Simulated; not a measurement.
Geometry optimisation: input, command and trajectory.

```yaml
crystal:
  lattice:
    - [3.69, 0.0, 0.0]
    - [0.0, 3.69, 0.0]
    - [0.0, 0.0, 3.69]
  atoms:
    - { symbol: Cu, position: [0.0, 0.5, 0.5] }
    - { symbol: Cu, position: [0.5, 0.0, 0.5] }
    - { symbol: Cu, position: [0.5, 0.5, 0.0] }
    - { symbol: Pd, position: [0.0, 0.0, 0.0] }
basis:
  ecutwfc: 420
kpoints:
  mp_grid: { grid: [12, 12, 12] }
hamiltonian:
  xc: pbe
scf:
  occupations: { method: gaussian, width: 0.1 }
output:
  forces: true
  stress: true
  eigenvalues: true
  write_density: true
  write_potential: true
  elf: true
  volumetric_format: npy
relax:
  adjacent_minimum: "off"
  f_tol: 0.005
  max_steps: 80
  cell: { stress_tol: 0.05 }
```

```bash
dft run input.yaml --threads 1 --pin off --max-ram 2560MiB --backend cpu --events-out ev --progress --plain --runs-dir out
```

These are results of DFT PBE, scalar-relativistic, plane waves, PAW, not measurements.

Of 4 frames 4 are shown, positions in Å and forces in eV/Å; the SCF threshold varies from step to step. Steps run on the plane waves of an earlier cell, with a Pulay correction in the pressure. The basis is chosen afresh for the last frame, the zero of the energies, and at times for earlier ones too; energy and pressure step there, also at an unchanged geometry.

```xyz
4
Lattice="3.6900 0.0000 0.0000 0.0000 3.6900 0.0000 0.0000 0.0000 3.6900" Properties=species:S:1:pos:R:3:forces:R:3 pbc="T T T" step=1 free_energy_over_end_meV_per_atom=3.53 pressure_GPa=3.79
Cu    0.0000    1.8450    1.8450    0.0000    0.0000    0.0000
Cu    1.8450    0.0000    1.8450    0.0000    0.0000    0.0000
Cu    1.8450    1.8450    0.0000    0.0000    0.0000    0.0000
Pd    0.0000    0.0000    0.0000    0.0000    0.0000    0.0000
4
Lattice="3.7115 0.0000 0.0000 0.0000 3.7115 0.0000 0.0000 0.0000 3.7115" Properties=species:S:1:pos:R:3:forces:R:3 pbc="T T T" step=2 free_energy_over_end_meV_per_atom=0.41 pressure_GPa=1.01
Cu    0.0000    1.8558    1.8558    0.0000    0.0000    0.0000
Cu    1.8558    0.0000    1.8558    0.0000    0.0000    0.0000
Cu    1.8558    1.8558    0.0000    0.0000    0.0000    0.0000
Pd    0.0000    0.0000    0.0000    0.0000    0.0000    0.0000
4
Lattice="3.7195 0.0000 0.0000 0.0000 3.7195 0.0000 0.0000 0.0000 3.7195" Properties=species:S:1:pos:R:3:forces:R:3 pbc="T T T" step=3 free_energy_over_end_meV_per_atom=0.19 pressure_GPa=0.05
Cu    0.0000    1.8597    1.8597    0.0000    0.0000    0.0000
Cu    1.8597    0.0000    1.8597    0.0000    0.0000    0.0000
Cu    1.8597    1.8597    0.0000    0.0000    0.0000    0.0000
Pd    0.0000    0.0000    0.0000    0.0000    0.0000    0.0000
4
Lattice="3.7195 0.0000 0.0000 0.0000 3.7195 0.0000 0.0000 0.0000 3.7195" Properties=species:S:1:pos:R:3:forces:R:3 pbc="T T T" step=4 free_energy_over_end_meV_per_atom=0.00 pressure_GPa=0.02
Cu    0.0000    1.8597    1.8597    0.0000    0.0000    0.0000
Cu    1.8597    0.0000    1.8597    0.0000    0.0000    0.0000
Cu    1.8597    1.8597    0.0000    0.0000    0.0000    0.0000
Pd    0.0000    0.0000    0.0000    0.0000    0.0000    0.0000
```

It took 41 s on 1 thread of Arm Neoverse V2, on a shared host, peak memory 0.42 GiB.